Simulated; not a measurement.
# ZnO: random displacements

Computed with an electronic-structure code, DFT PBE+D3(BJ), scalar-relativistic, plane waves, PAW. Cutoff 420 eV, Γ-centred 12×12×6 k-points, Gaussian smearing of 0.05 eV. No spin polarisation. Energies are free energies at this smearing, counted from the undisturbed cell; pressure is positive in compression.

The undisturbed cell (relaxed at this level; this form isn't the usual structure):

```
Zn O
1.0
     3.26628    0.00000    0.00000
    -1.63314    2.82868    0.00000
     0.00000    0.00000    6.16885
Zn O
2 2
Direct
  0.00000 0.00000 0.75000
  0.00000 0.00000 0.25000
  0.33333 0.66667 0.25000
  0.66667 0.33333 0.75000
```

The atoms are displaced (Å, in the unstrained cell):

```tsv
atom	ux	uy	uz
Zn1	0.970	-0.150	-0.436
Zn2	-0.124	0.200	0.025
O3	-0.261	0.009	0.269
O4	-0.584	-0.058	0.141
```

Strain (Voigt, engineering shear): (0.0053, -0.0081, -0.0086, -0.0360, -0.0062, -0.0398).

Problem. What are the energy change, the stress and the forces?

Solution. ΔE = 4140.2 meV/atom; stress (xx, yy, zz, yz, xz, xy; compression positive) (-4.05, 224.89, 57.14, 116.89, 8.38, 8.99) GPa; gap on the mesh 0.80 eV.
```csv
atom,Fx (eV/Å),Fy,Fz
Zn1,-4.06,-72.96,-38.73
Zn2,0.05,-3.78,-0.53
O3,-0.27,3.84,0.40
O4,4.27,72.90,38.86
```

Cost: 1 run of about 0.37 core-minutes, on AMD EPYC 9R45 (Zen 5) (shared hosts).